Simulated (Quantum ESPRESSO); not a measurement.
The system is CuI (Marshite).

```
I Cu
1.0
     0.00000    3.03150    3.03150
     3.03150    0.00000    3.03150
     3.03150    3.03150    0.00000
I Cu
1 1
Direct
  0.00000 0.00000 0.00000
  0.75000 0.75000 0.75000
```

Base run:

```yaml
Program: Quantum ESPRESSO 7.5
Functional: PBE
Potentials_or_basis: SSSP 1.3 efficiency PBE
Cutoff: 748 eV
Density_cutoff: 5987 eV
k_mesh: 8 × 8 × 8
Occupations: fermi-dirac, width 0.05 eV
Spin: no spin polarisation
```

Its results: band gap on the k mesh 1.11 eV, direct.

The run is repeated on the same cell with these changes: functional from PBE to PBEsol; potentials or basis from SSSP 1.3 efficiency PBE to PseudoDojo 0.4.1 SR PBEsol standard; cutoff from 748 eV to 1252 eV; density cutoff from 5987 eV to 5007 eV; valence electrons from 18 to 26. What comes out?

Band gap on the k mesh 0.98 eV, direct.

Caveats: spin-orbit coupling is left out, which moves the levels of the heavy elements.

Not every run made on this cell is shown here.

Wall time of the runs with 2 atoms in the input: PBE single point, 25 s on one thread of Arm Neoverse V2; PBEsol band structure, 77 s on one thread of Intel Xeon Platinum 8488C (Sapphire Rapids). The times give a sense of scale, and aren't a controlled comparison. The hosts were shared with other jobs.
